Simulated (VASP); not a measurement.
# ZrSiO4 (Zircon) (I4_1/amd) in VASP: further runs

One crystal, ZrSiO4 (Zircon), is run at these levels: PBEsol, PBE+D3(BJ); tasks: relaxation of cell and atoms.

Program: VASP 6.6.1. These are calculated values, not measurements. Logs are shortened: lines on timing, memory, paths and dates and some standing lists are left out, and cuts for length are marked.

## Step 1: The crystal as given

It takes space group I4_1/amd (No. 141, tetragonal). Conventional cell: a = 6.607 Å, b = 6.607 Å, c = 5.982 Å, α = 90.00°, β = 90.00°, γ = 90.00°. Around Zr (site symmetry -4m2) lie 8 O at 2.13 to 2.27 Å. Around Si (site symmetry -4m2) lie 4 O at 1.62 Å. Around O (site symmetry m) lie 1 Si at 1.62 Å.

## Step 2: Relaxation of cell and atoms, PBEsol

Input file INCAR:

```
PREC = Accurate
ENCUT = 600
EDIFF = 1E-6
ISMEAR = 0
SIGMA = 0.03
LREAL = False
LASPH = True
NELM = 80
ALGO = Normal
ISIF = 3
LWAVE = False
LCHARG = False
GGA = PS
IBRION = 2
NSW = 90
EDIFFG = -0.01
KPAR = 4
```

Input file KPOINTS:

```
regular mesh
0
Gamma
  6 6 6
```

Input file POSCAR:

```
ZrSiO4
1.0
   -3.3035000000      3.3035000000      2.9910000000
    3.3035000000     -3.3035000000      2.9910000000
    3.3035000000      3.3035000000     -2.9910000000
Zr Si O
2 2 8
Direct
    0.7500000000      0.2500000000      0.5000000000
    0.0000000000      0.0000000000      0.0000000000
    0.2500000000      0.7500000000      0.5000000000
    0.5000000000      0.5000000000      0.0000000000
    0.1364000000      0.3203000000      0.8161000000
    0.0703000000      0.7542000000      0.6839000000
    0.5042000000      0.3203000000      0.1839000000
    0.0703000000      0.3864000000      0.3161000000
    0.6136000000      0.9297000000      0.6839000000
    0.6797000000      0.8636000000      0.1839000000
    0.2458000000      0.9297000000      0.3161000000
    0.6797000000      0.4958000000      0.8161000000
```

Potentials or basis: VASP PAW PBE potentials, release 64 (Zr_sv, Si, O).

Started as:

```console
$ cat potpaw_PBE.64/Zr_sv/POTCAR potpaw_PBE.64/Si/POTCAR potpaw_PBE.64/O/POTCAR > POTCAR
$ mpirun -np 4 vasp_std > vasp.out
```

OUTCAR:

```text
PREC = Accurate
   ENCUT = 600
   EDIFF = 1E-6
   ISMEAR = 0
   LREAL = False
   LASPH = True
   NELM = 80
   ISIF = 3
   GGA = PS
   IBRION = 2
   NSW = 90
   EDIFFG = -0.01

 ion  position               nearest neighbor table
   1  0.750  0.250  0.500-   5 2.13  10 2.13   7 2.13  12 2.13   6 2.27  11 2.27   9 2.27   8 2.27
                             3 2.99   3 2.99   2 3.63   2 3.63   2 3.63   2 3.63
   2  0.000  0.000  0.000-   8 2.13   9 2.13   6 2.13  11 2.13   7 2.27  12 2.27   5 2.27  10 2.27
                             4 2.99   4 2.99   1 3.63   1 3.63   1 3.63   1 3.63
   3  0.250  0.750  0.500-   6 1.62  11 1.62   9 1.62   8 1.62   1 2.99   1 2.99
   4  0.500  0.500  0.000-   7 1.62  12 1.62  10 1.62   5 1.62   2 2.99   2 2.99
   5  0.136  0.320  0.816-   4 1.62   1 2.13   2 2.27
   6  0.070  0.754  0.684-   3 1.62   2 2.13   1 2.27
   7  0.504  0.320  0.184-   4 1.62   1 2.13   2 2.27
   8  0.070  0.386  0.316-   3 1.62   2 2.13   1 2.27
   9  0.614  0.930  0.684-   3 1.62   2 2.13   1 2.27
  10  0.680  0.864  0.184-   4 1.62   1 2.13   2 2.27
  11  0.246  0.930  0.316-   3 1.62   2 2.13   1 2.27
  12  0.680  0.496  0.816-   4 1.62   1 2.13   2 2.27

  LATTYP: Found a body centered tetragonal cell.
 ALAT       =     6.6070000000
 C/A-ratio  =     0.9054033601

  Lattice vectors:

 A1 = (  -3.3035000000,   3.3035000000,   2.9910000000)
 A2 = (   3.3035000000,  -3.3035000000,   2.9910000000)
 A3 = (   3.3035000000,   3.3035000000,  -2.9910000000)

Analysis of symmetry for initial positions (statically):
=====================================================================
 Subroutine PRICEL returns:
 Original cell was already a primitive cell.

 Routine SETGRP: Setting up the symmetry group for a
 body centered tetragonal supercell.

 Subroutine GETGRP returns: Found 16 space group operations
 (whereof  8 operations were pure point group operations)
 out of a pool of 16 trial point group operations.

The static configuration has the point symmetry D_2d.
 The point group associated with its full space group is D_4h.

Analysis of symmetry for dynamics (positions and initial velocities):
=====================================================================
 Subroutine PRICEL returns:
 Original cell was already a primitive cell.

 Routine SETGRP: Setting up the symmetry group for a
 body centered tetragonal supercell.

 Subroutine GETGRP returns: Found 16 space group operations
 (whereof  8 operations were pure point group operations)
 out of a pool of 16 trial point group operations.

The dynamic configuration has the point symmetry D_2d.
 The point group associated with its full space group is D_4h.

 Subroutine INISYM returns: Found 16 space group operations
 (whereof  8 operations are pure point group operations),
 and found     1 'primitive' translations

----------------------------------------------------------------------------------------

                                     Primitive cell

  volume of cell :     130.5645

  direct lattice vectors                    reciprocal lattice vectors
    -3.303500000  3.303500000  2.991000000     0.000000000  0.151354624  0.167168171
     3.303500000 -3.303500000  2.991000000     0.151354624  0.000000000  0.167168171
     3.303500000  3.303500000 -2.991000000     0.151354624  0.151354624  0.000000000

  length of vectors
     5.547279108  5.547279108  5.547279108     0.225507028  0.225507028  0.214047762

  position of ions in fractional coordinates (direct lattice)
     0.750000000  0.250000000  0.500000000
     0.000000000  0.000000000  0.000000000
     0.250000000  0.750000000  0.500000000
     0.500000000  0.500000000  0.000000000
     0.136400000  0.320300000  0.816100000
     0.070300000  0.754200000  0.683900000
     0.504200000  0.320300000  0.183900000
     0.070300000  0.386400000  0.316100000
     0.613600000  0.929700000  0.683900000
     0.679700000  0.863600000  0.183900000
     0.245800000  0.929700000  0.316100000
     0.679700000  0.495800000  0.816100000

  ion indices of the primitive-cell ions
   primitive index   ion index
                 1           1
                 2           2
                 3           3
                 4           4
                 5           5
                 6           6
                 7           7
                 8           8
                 9           9
                10          10
                11          11
                12          12

----------------------------------------------------------------------------------------

 KPOINTS: regular mesh

Automatic generation of k-mesh.
 Grid dimensions read from file:
 generate k-points for:    6    6    6

 Generating k-lattice:

  Cartesian coordinates                     Fractional coordinates (reciprocal lattice)
     0.000000000  0.025225771  0.027861362     0.166666667  0.000000000 -0.000000000
     0.025225771  0.000000000  0.027861362     0.000000000  0.166666667 -0.000000000
     0.025225771  0.025225771  0.000000000     0.000000000  0.000000000  0.166666667

  Length of vectors
     0.037584505  0.037584505  0.035674627

  Shift w.r.t. Gamma in fractional coordinates (k-lattice)
     0.000000000  0.000000000  0.000000000

 Subroutine IBZKPT returns following result:
 ===========================================

 Found     30 irreducible k-points:

 Following reciprocal coordinates:
            Coordinates               Weight
  0.000000  0.000000  0.000000      1.000000
  0.166667  0.000000  0.000000      8.000000
  0.333333  0.000000  0.000000      8.000000
  0.500000  0.000000  0.000000      4.000000
  0.166667  0.166667  0.000000      8.000000
  0.333333  0.166667 -0.000000     16.000000
[... 16 lines left out ...]
 -0.333333 -0.333333  0.166667      8.000000
 -0.166667 -0.333333  0.166667      8.000000
 [... further k-points ...]
   k-points           NKPTS =     30   k-points in BZ     NKDIM =     30   number of bands    NBANDS=     48
   number of dos      NEDOS =    301   number of ions     NIONS =     12
   total plane-waves  NPLWV = 110592
   dimension x,y,z NGX =    48 NGY =   48 NGZ =   48
   dimension x,y,z NGXF=    96 NGYF=   96 NGZF=   96
   ions per type =               2   2   8
   NGX,Y,Z   is equivalent  to a cutoff of  14.39, 14.39, 14.39 a.u.
   NGXF,Y,Z  is equivalent  to a cutoff of  28.77, 28.77, 28.77 a.u.
 SYSTEM =  unknown system
   PREC   = accura    normal or accurate (medium, high low for compatibility)
   ISTART =      0    job   : 0-new  1-cont  2-samecut
   ICHARG =      2    charge: 1-file 2-atom 10-const
   ISPIN  =      1    spin polarized calculation?
   LNONCOLLINEAR =      F non collinear calculations
   LSORBIT =      F    spin-orbit coupling
   LASPH  =      T    aspherical Exc in radial PAW
   ENCUT  =  600.0 eV  44.10 Ry    6.64 a.u.  11.08 11.08 11.08*2*pi/ulx,y,z
   NELM   =     80;   NELMIN=  2; NELMDL= -5     # of ELM steps
   EDIFF  = 0.1E-05   stopping-criterion for ELM
   LREAL  =      F    real-space projection
   EDIFFG = -.1E-01   stopping-criterion for IOM
   NSW    =     90    number of steps for IOM
   IBRION =      2    ionic relax: 0-MD 1-quasi-New 2-CG
   NFREE  =      1    steps in history (QN), initial steepest desc. (CG)
   ISIF   =      3    stress and relaxation
   ISYM   =      2    0-nonsym 1-usesym 2-fastsym
   POTIM  = 0.5000    time-step for ionic-motion
   TEBEG  =    0.0;   TEEND  =   0.0 temperature during run
   PSTRESS=    0.0 pullay stress
   NELECT =      80.0000    total number of electrons
   NUPDOWN=      -1.0000    fix difference up-down
   EMIN   =  10.00;   EMAX   =-10.00  energy-range for DOS
   EFERMI =   0.00;   METHOD = LEGACY
   ISMEAR =     0;   SIGMA  =   0.03  broadening in eV -4-tet -1-fermi 0-gaus
   EFERMI_NEDOS =   21; number of points for ismear=-14 and -15
   IALGO  =     38    algorithm
   IMIX   =      4    mixing-type and parameters
     AMIX     =   0.40;   BMIX     =  1.00
     AMIX_MAG =   1.60;   BMIX_MAG =  1.00
  volume/ion in A,a.u.               =      10.88        73.42
  Fermi-wavevector in a.u.,A,eV,Ry     =   1.390475  2.627617 26.305782  1.933420
  Thomas-Fermi vector in A             =   2.514406
   LORBIT       =      0    0 simple, 1 ext, 2 COOP (PROOUT), +10 PAW based schemes
   GGA     = PS    functional components
   LHFCALC =     F    Hartree Fock is set to
   AEXX    =    0.0000 exact exchange contribution
   IVDW    =     0    specifies the selected vdW correction
   LEPSILON=     F    determine dielectric tensor
   LRPA    =     F    only Hartree local field effects (RPA)
 conjugate gradient relaxation of ions
 non-spin polarized calculation
 Gauss-broadening in eV      SIGMA  =   0.03
  energy-cutoff  :      600.00
  volume of cell :      130.56
 maximum number of plane-waves:      4392
 NGX is ok and might be reduce to    48
   NGX = 23   NGY = 23   NGZ = 23

--------------------------------------- Ionic step        1  -------------------------------------------

 number of electron      80.0000005 magnetization

 Free energy of the ion-electron system (eV)
  ---------------------------------------------------
  ext. energy  EPLUGINS =         0.00000000
  ---------------------------------------------------
  free energy    TOTEN  =      -109.91941894 eV

  energy without entropy =     -109.91941894  energy(sigma->0) =     -109.91941894

------------------------ aborting loop because EDIFF is reached ----------------------------------------

  FORCE on cell =-STRESS in cart. coord.  units (eV):
  Direction    XX          YY          ZZ          XY          YZ          ZX
  --------------------------------------------------------------------------------------
  -------------------------------------------------------------------------------------
  Total        1.0330042      1.0330042      1.1859577      0.0000000      0.0000000      0.0000000
  in kB       12.6761577     12.6761577     14.5530740      0.0000000      0.0000000      0.0000000
  external PRESSURE =      13.3017965 kB  Pullay stress =       0.0000000 kB
[... 353 lines left out ...]
  energy  without entropy=     -109.9375174347  energy(sigma->0) =     -109.93751743

--------------------------------------- Ionic step        9  -------------------------------------------

 number of electron      80.0000006 magnetization

 Free energy of the ion-electron system (eV)
  ---------------------------------------------------
  ext. energy  EPLUGINS =         0.00000000
  ---------------------------------------------------
  free energy    TOTEN  =      -109.93758719 eV

  energy without entropy =     -109.93758719  energy(sigma->0) =     -109.93758719

 E-fermi :   4.7492     XC(G=0): -11.2814

 val. band max:        4.6262503503   @ k =   0.0000   0.0000   0.0000
 cond. band min:       9.3392928056   @ k =   0.3333   0.1667   0.1667
 fundamental gap:      4.7130424554
 Fermi energy:         4.7491763274

 k-point     1 :       0.0000    0.0000    0.0000
  band No.  band energies     occupation
      1     -42.7700      2.00000
      2     -42.7408      2.00000
      3     -21.1164      2.00000
      4     -21.1164      2.00000
      5     -20.9897      2.00000
      6     -20.9429      2.00000
[... 1213 lines left out ...]
     47      11.8209      0.00000
     48      11.9116      0.00000

 [... further k-points ...]

------------------------ aborting loop because EDIFF is reached ----------------------------------------

  FORCE on cell =-STRESS in cart. coord.  units (eV):
  Direction    XX          YY          ZZ          XY          YZ          ZX
  --------------------------------------------------------------------------------------
  -------------------------------------------------------------------------------------
  Total        0.0067236      0.0067236      0.0002090      0.0000000     -0.0000000      0.0000000
  in kB        0.0822622      0.0822622      0.0025570      0.0000000     -0.0000000      0.0000000
  external PRESSURE =       0.0556938 kB  Pullay stress =       0.0000000 kB
[... 27 lines left out ...]
  FREE ENERGIE OF THE ION-ELECTRON SYSTEM (eV)
  ---------------------------------------------------
  free  energy   TOTEN  =      -109.9375871899 eV

  energy  without entropy=     -109.9375871899  energy(sigma->0) =     -109.93758719

 reached required accuracy - stopping structural energy minimisation
```

Wall time 4.5 min (4 MPI ranks of Intel Xeon Platinum 8488C (Sapphire Rapids), shared host); peak memory 0.46 GiB.

What came out:

```yaml
Free_energy: -109.9376 eV
Relaxed_volume: 10.91 Å³/atom
Relaxed_cell: a = 5.553 Å, b = 5.553 Å, c = 5.553 Å, α = 106.88°, β = 106.88°, γ = 114.79°
Space_group_after_relaxing_to_0.05_Å: I4_1/amd (No. 141)
Energy_gained_by_relaxing: 1.5 meV/atom
Ionic_steps: 9
Pressure_after_relaxing: 0.0 GPa
Band_gap_on_the_k_mesh: 4.71 eV, indirect (least direct gap 4.96 eV)
```

Forces on the atoms (eV/Å):
```
Zr   0.000  0.000  0.000
Zr   0.000  0.000  0.000
Si   0.000  0.000  0.000
Si   0.000  0.000  0.000
O    0.000 -0.002 -0.001
O    0.002  0.000 -0.001
O    0.000  0.002 -0.001
O   -0.002  0.000 -0.001
O    0.000  0.002  0.001
O    0.002  0.000  0.001
O    0.000 -0.002  0.001
O   -0.002  0.000  0.001
```

The path:
| step | energy change (eV) | largest force (eV/Å) | pressure (GPa) | volume (Å³) |
| --- | --- | --- | --- | --- |
| 1 | 0.0000 | 0.4828 | 1.33 | 130.56 |
| 2 | 0.0473 | 0.8315 | -3.44 | 132.28 |
| 3 | -0.0174 | 0.0371 | -0.40 | 131.14 |
| 4 | -0.0174 | 0.0422 | -0.35 | 131.13 |
| 5 | -0.0178 | 0.0172 | 0.31 | 130.74 |
| 6 | -0.0179 | 0.0202 | 0.12 | 130.86 |
| 7 | -0.0181 | 0.0195 | 0.00 | 130.92 |
| 8 | -0.0181 | 0.0244 | -0.03 | 130.94 |
| 9 | -0.0182 | 0.0026 | 0.01 | 130.95 |

Final structure:
```yaml
crystal:
  lattice:
    - [-3.30766, 3.30766, 2.99235]
    - [3.30766, -3.30766, 2.99235]
    - [3.30766, 3.30766, -2.99235]
  atoms:
    - { symbol: Zr, position: [0.75000, 0.25000, 0.50000] }
    - { symbol: Zr, position: [0.00000, 0.00000, 0.00000] }
    - { symbol: Si, position: [0.25000, 0.75000, 0.50000] }
    - { symbol: Si, position: [0.50000, 0.50000, 0.00000] }
    - { symbol: O, position: [0.13438, 0.31896, 0.81542] }
    - { symbol: O, position: [0.06896, 0.75355, 0.68458] }
    - { symbol: O, position: [0.50355, 0.31896, 0.18458] }
    - { symbol: O, position: [0.06896, 0.38438, 0.31542] }
    - { symbol: O, position: [0.61562, 0.93104, 0.68458] }
    - { symbol: O, position: [0.68104, 0.86562, 0.18458] }
    - { symbol: O, position: [0.24645, 0.93104, 0.31542] }
    - { symbol: O, position: [0.68104, 0.49645, 0.81542] }
```

Caveat: the PAW data sets were made with another functional, which shifts forces and pressure a little.

## Step 3: Relaxation of cell and atoms, PBEsol

This run uses another cell than the first one, of 10.91 Å³/atom, 1.003 times its volume.

Edit INCAR of step 2 so:

```diff
@@ -2,3 +2,3 @@
 ENCUT = 600
-EDIFF = 1E-6
+EDIFF = 1E-7
 ISMEAR = 0
@@ -15,3 +15,3 @@
 NSW = 90
-EDIFFG = -0.01
+EDIFFG = -0.005
 KPAR = 4
```

KPOINTS is that of step 2.

Input file POSCAR:

```
ZrSiO4                                  
1.0
   -3.3076630809      3.3076630809      2.9923513824
    3.3076630809     -3.3076630809      2.9923513824
    3.3076630809      3.3076630809     -2.9923513824
  Zr              Si              O             
     2     2     8
Direct
     0.7500000000000000    0.2500000000000000    0.5000000000000000
     0.0000000000000000    0.0000000000000000    0.0000000000000000
     0.2500000000000000    0.7500000000000000    0.5000000000000000
     0.5000000000000000    0.5000000000000000    0.0000000000000000
     0.1343814750860391    0.3189645005411444    0.8154169745448945
     0.0689645005411445    0.7535475259962428    0.6845830254551055
     0.5035475259962428    0.3189645005411444    0.1845830254551053
     0.0689645005411445    0.3843814750860391    0.3154169745448946
     0.6156185249139607    0.9310354994588554    0.6845830254551055
     0.6810354994588554    0.8656185249139607    0.1845830254551053
     0.2464524740037573    0.9310354994588554    0.3154169745448946
     0.6810354994588554    0.4964524740037573    0.8154169745448945
```

Potentials or basis: VASP PAW PBE potentials, release 64 (Zr_sv, Si, O).

Started as:

```console
$ cat potpaw_PBE.64/Zr_sv/POTCAR potpaw_PBE.64/Si/POTCAR potpaw_PBE.64/O/POTCAR > POTCAR
$ mpirun -np 4 vasp_std > vasp.out
```

Wall time 70 s (4 MPI ranks of Intel Xeon Platinum 8488C (Sapphire Rapids), shared host); peak memory 0.43 GiB.

The run converged. Its results:

- Free energy: -109.9388 eV
- Pressure after relaxing: 0.0 GPa
- Band gap on the k mesh: 4.71 eV, indirect (least direct gap 4.96 eV)

Forces in eV/Å, atoms in the order of the input:
```
Zr   0.000  0.000  0.000
Zr   0.000  0.000  0.000
Si   0.000  0.000  0.000
Si   0.000  0.000  0.000
O    0.000 -0.002 -0.001
O    0.002  0.000 -0.001
O    0.000  0.002 -0.001
O   -0.002  0.000 -0.001
O    0.000  0.002  0.001
O    0.002  0.000  0.001
O    0.000 -0.002  0.001
O   -0.002  0.000  0.001
```

Final structure:
```cif
data_structure
_symmetry_space_group_name_H-M 'P 1'
_symmetry_Int_Tables_number 1
_cell_length_a 5.5530
_cell_length_b 5.5530
_cell_length_c 5.5530
_cell_angle_alpha 106.881
_cell_angle_beta 106.881
_cell_angle_gamma 114.786
_cell_volume 130.95
loop_
_atom_site_label
_atom_site_type_symbol
_atom_site_fract_x
_atom_site_fract_y
_atom_site_fract_z
_atom_site_occupancy
Zr1 Zr 0.75000 0.25000 0.50000 1
Zr2 Zr 0.00000 0.00000 0.00000 1
Si1 Si 0.25000 0.75000 0.50000 1
Si2 Si 0.50000 0.50000 0.00000 1
O1 O 0.13438 0.31896 0.81542 1
O2 O 0.06896 0.75355 0.68458 1
O3 O 0.50355 0.31896 0.18458 1
O4 O 0.06896 0.38438 0.31542 1
O5 O 0.61562 0.93104 0.68458 1
O6 O 0.68104 0.86562 0.18458 1
O7 O 0.24645 0.93104 0.31542 1
O8 O 0.68104 0.49645 0.81542 1
```

Levels at points of the mesh, in eV from the valence-band top:
```csv
k point,band 36,band 37,band 38,band 39,band 40,band 41,band 42,band 43,band 44,band 45
"(0.00, 0.00, 0.00)",-0.63,-0.56,-0.54,-0.54,0.00,4.96,5.37,5.41,5.41,6.13
"(0.50, 0.00, 0.00)",-1.15,-0.97,-0.83,-0.26,-0.18,4.91,5.13,5.82,5.92,6.13
"(0.50, 0.50, 0.00)",-1.00,-0.94,-0.94,-0.62,-0.62,4.75,4.75,5.77,5.77,5.78
"(0.50, 0.50, 0.50)",-1.34,-1.11,-1.11,-0.77,-0.77,5.51,5.51,5.86,5.86,5.86
```

Caveat: the relaxation stopped at its first step, so nothing moved; the PAW data sets were made with another functional, which shifts forces and pressure a little. A k mesh can miss the band edges.

[end of part 1 of 2]
